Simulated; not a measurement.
**LaSi3Ir: the effect of Hubbard term**

The system is LaSi3Ir.

```
Ir La Si
1.0
    -2.13900    2.13900    4.91500
     2.13900   -2.13900    4.91500
     2.13900    2.13900   -4.91500
Ir La Si
1 1 3
Direct
  0.65530 0.65530 0.00000
  0.00000 0.00000 0.00000
  0.41120 0.41120 0.00000
  0.26150 0.76150 0.50000
  0.76150 0.26150 0.50000
```

Alike in all runs:

* Program: an electronic-structure code
* Task: density of states
* Functional: PBE
* Potentials or basis: built-in PAW
* Cutoff: 420 eV (not typed: the program's choice for these potentials)
* k mesh: 7 × 7 × 7
* Occupations: fermi-dirac, width 0.05 eV
* Spin: no spin polarisation
* Hubbard projectors: ortho-atomic (the default)
* Double counting: fll (the default)

```tsv
Hubbard term	pressure (GPa)	largest force (eV/Å)
none	2.4	0.42
Ir d U = 2 eV, La f U = 2 eV	2.6	0.33
Ir d U = 3 eV, La f U = 3 eV	?	?
Ir d U = 4 eV, La f U = 4 eV	2.9	0.24
Ir d U = 5 eV, La f U = 5 eV	3.0	0.20
Ir d U = 6 eV, La f U = 6 eV	3.1	0.16
Ir d U = 8 eV, La f U = 8 eV	3.4	0.15
```

Task: What does the run with Hubbard term Ir d U = 3 eV, La f U = 3 eV give?

Result: Pressure 2.7 GPa; largest force 0.28 eV/Å.

Worked out: A straight line through the other rows of the pressure, of slope 0.125 GPa per eV, gives 2.8 GPa, against the run's 2.7. A parabola through the other rows of the largest force, of slope -0.0418 eV/Å per eV there, gives 0.27 eV/Å, against the run's 0.28.

Caveats: the density of states is complete only up to the lowest level of the last band computed; the magnetic or orbital state may not be the lowest (some runs); U without spin polarisation on a metal has little footing (some runs); the U is typed as a test and isn't derived for this compound (some runs).

Cost: 7 timed runs behind this (inputs of 5 atoms) took 14 to 17 s of wall time each (median 17 s), on 2 threads of Arm Neoverse V2. Launch command: `dft run input.yaml --threads 2 --pin off --max-ram 5632MiB --backend cpu --events-out ev --progress --plain --runs-dir out`. The hosts were shared, so the times are rough. The program was a development build.
